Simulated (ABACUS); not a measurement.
The system is Ni.

```
Ni
1.0
     0.00000    1.73757    1.73757
     1.73757    0.00000    1.73757
     1.73757    1.73757    0.00000
Ni
1
Cartesian
  0.0000 0.0000 0.0000
```

Base run:

```yaml
Program: ABACUS 3.10.1
Functional: WC
Potentials_or_basis: GBRV ultrasoft 1.5 PBE
Cutoff: 544 eV
Density_cutoff: 4354 eV
Basis: plane waves
k_mesh: 10 × 10 × 10
Occupations: fermi-dirac, width 0.05 eV
Spin: collinear spin, ferromagnetic start
Starting_moments: "[1.0] μB"
```

Its results: band gap on the k mesh none (metal or under the smearing width); pressure -35.5 GPa; net moment 0.00 μB per cell.

Q: The run is repeated on the same cell with these changes: functional from WC to AM05; potentials or basis from GBRV ultrasoft 1.5 PBE to PseudoDojo NC SR 0.4.1 PBEsol standard; cutoff from 544 eV to 1333 eV; density cutoff from 4354 eV to 5333 eV. What comes out?

A: Band gap on the k mesh none (metal or under the smearing width); pressure -4.1 GPa; net moment 0.71 μB per cell.

Caveats: the potentials were made for another functional, which shifts forces and pressure; the pressure on the cell as given is tens of GPa (some runs).

Wall times: WC band structure, 5.3 s; AM05 band structure, 11 s. They ran on 4 MPI ranks of Intel Xeon Platinum 8488C (Sapphire Rapids). Launch command of the longer: `OMP_NUM_THREADS=1 mpirun -np 4 abacus > log`. Each time covers all that its run computed. The hosts were shared with other jobs, which can slow a run.
